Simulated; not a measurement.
RbO: how the energy converges with the cutoff

RbO, P1, a = 5.023 Å, b = 5.101 Å, c = 5.037 Å, α, β, γ = 131.2°, 107.3°, 91.7°. The program: PBEsol, PAW, cutoff varied, Γ-centred 6×6×8 mesh on 4 atoms, Gaussian smearing 0.02 eV; no spin polarisation. Single points at one geometry with displaced atoms, the cutoff alone changed; ΔE is the energy at zero smearing over the run at 600 eV. The runs up to 350 eV lie under the cutoff recommended for these PAW datasets.

```tsv
cutoff (eV)	ΔE (meV/atom)
200	3388.48
250	941.74
300	233.03
350	49.08
420	?
```

Assume ΔE falls exponentially with the cutoff, fit y = ln ΔE against x, the cutoff in eV, to the other rows, and predict the missing value.

y = 8.128, 6.848, 5.451, 3.893. Means x = 275.0, y = 6.0800; Σ(Δx)² = 12500, ΣΔxΔy = -352.6; the slope is their ratio. y = 13.84 − 0.02820 x, a factor of ten per 82 eV. At 420 eV this gives ΔE = 7.36 meV/atom. The run gave 3.79, a ratio of 1.94. Between neighbouring rows the decay runs from a factor of ten per 63 eV to one per 90 eV, so one exponential is only a rough guide.

Timing: 6 of the runs behind this (PBEsol single point; inputs of 4 atoms) took 4.1 to 12 s of wall time each (median 5.6 s), on 2 threads (processor not recorded). The program was a development build.
